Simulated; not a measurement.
## Hf3N2: how the energy converges with the cutoff

Hf3N2, P1, a = 8.038 Å, b = 8.044 Å, c = 8.046 Å, α, β, γ = 23.2°, 22.7°, 22.6°. The program: PBEsol, PAW, cutoff varied, Γ-centred 10×10×10 mesh on 5 atoms, Gaussian smearing 0.10 eV; no spin polarisation. Single points at one geometry with displaced atoms, the cutoff alone changed; ΔE is the energy at zero smearing over the run at 600 eV. The runs up to 350 eV lie under the cutoff recommended for these PAW datasets.

| cutoff (eV) | ΔE (meV/atom) |
| --- | --- |
| 200 | ? |
| 250 | 975.95 |
| 300 | 167.24 |
| 350 | 32.94 |
| 420 | 2.99 |

**Question.** Assume ΔE falls exponentially with the cutoff, fit y = ln ΔE against x, the cutoff in eV, to the other rows, and predict the missing value.

**Answer.** y = 6.883, 5.119, 3.495, 1.095. Means x = 330.0, y = 4.1480; Σ(Δx)² = 15800, ΣΔxΔy = -535.8; the slope is their ratio. y = 15.34 − 0.03391 x, a factor of ten per 68 eV. At 200 eV this gives ΔE = 5208.25 meV/atom. The run gave 4653.63, a ratio of 1.12. The decay is steady over these rows.

Cost: 6 runs of about 14 core-minutes in all, on Intel Xeon Processor @ 2.70GHz (shared hosts).